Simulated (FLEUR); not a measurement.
Si:

```xyz
2
Lattice="0.0000 2.7219 2.7219 2.7219 0.0000 2.7219 2.7219 2.7219 0.0000" Properties=species:S:1:pos:R:3 pbc="T T T"
Si    2.7219    2.7219    2.7219
Si    4.0828    4.0828    4.0828
```

Base run:

* Program: FLEUR MaX-R8.1 (later development tree)
* Functional: SCAN
* Potentials or basis: all-electron
* Basis: FLAPW
* Kmax: 4.76 1/bohr
* k mesh: 8 × 8 × 8
* Occupations: fermi-dirac, width 0.05 eV
* Spin: no spin polarisation

Its results: band gap on the k mesh 0.87 eV, indirect (least direct gap 2.85 eV).

Problem. The run is repeated on the same cell with these changes: functional from SCAN to r2SCAN. What comes out?

Solution. Band gap on the k mesh 0.81 eV, indirect (least direct gap 2.74 eV).

Caveats: the meta-GGA is that of a development version, with a GGA for the radial functions and cores and without core tails.

A k mesh can miss the band edges.

Wall time of the runs with 2 atoms in the input: SCAN band structure, 1.7 min; r2SCAN band structure, 1.7 min. They ran on one thread of Intel Xeon at 2.5 GHz (Skylake/Cascade Lake). The times give a sense of scale, and aren't a controlled comparison. The hosts were shared with other jobs.
